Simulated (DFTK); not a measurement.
Input of a DFTK 0.8.2 run:

run.jl

```julia
using DFTK
using PseudoPotentialData
using Unitful, UnitfulAtomic
using LinearAlgebra, Printf
include("save.jl")
disable_threading()

# lattice vectors are the columns
lattice = austrip(1u"Å") * [           0.0   3.3420417635   3.3420417635;
             3.3420417635            0.0   3.3420417635;
             3.3420417635   3.3420417635            0.0]
symbols   = [:Tl, :Br]
positions = [[0.0, 0.0, 0.0],
             [0.5, 0.5, 0.5]]
pseudopotentials = PseudoFamily("dojo.nc.sr.pbe.v0_4_1.standard.upf")
elements = Dict(s => ElementPsp(s, pseudopotentials) for s in unique(symbols))
atoms    = [elements[s] for s in symbols]

build_model(lattice, positions; symmetries=true) =
    model_DFT(lattice, atoms, positions;
              functionals=PBE(),
              temperature=austrip(0.05u"eV"),
              smearing=Smearing.FermiDirac(),
              symmetries)
Ecut  = 37.0  # hartree
kgrid = [7, 7, 7]
tol   = 1e-6
to_GPa = ustrip(uconvert(u"GPa", 1u"hartree/bohr^3"))

model = build_model(lattice, positions)
basis = PlaneWaveBasis(model; Ecut, kgrid)
display(basis)
scfres = self_consistent_field(basis;
                               tol,
                               nbandsalg=AdaptiveBands(model; n_bands_converge=15))
display(scfres.energies)
@printf "Fermi level: %.6f eV\n" ustrip(auconvert(u"eV", something(scfres.εF, NaN)))
forces = compute_forces_cart(scfres)
println("Forces (eV/Å)")
for (s, f) in zip(symbols, forces)
    @printf "%-3s %12.6f %12.6f %12.6f\n" s ustrip.(auconvert.(u"eV/Å", f))...
end
stress = compute_stresses_cart(scfres)
println("Stress (GPa)")
display(round.(stress * to_GPa; digits=4))
println("Levels at the first k-point (eV): ", round.(ustrip.(auconvert.(u"eV", scfres.eigenvalues[1][1:scfres.n_bands_converge])); digits=4))
save_scf!(scfres; forces, stress)
```

Potentials or basis: dojo.nc.sr.pbe.v0_4_1.standard.upf (PBE).

Command:

```bash
$ julia --threads=1 run.jl  # save.jl only writes the numbers to a file and isn't shown; printed stress counts tension as positive; times include loading and compiling
```

What does it give for the band gap on the k mesh?

2.44 eV, direct.

What does it give for the pressure?

0.7 GPa.

Caveat: spin-orbit coupling is left out, which as a rule narrows the gap of such compounds by several tenths of an eV; an odd mesh through Γ misses points on the zone boundary, where band edges often lie.

Time and hardware: a run of the PBE single point behind this (2 atoms in its input) took 2 min of wall time on one thread of Intel Xeon 6975P-C (Granite Rapids). The host was shared with other jobs.
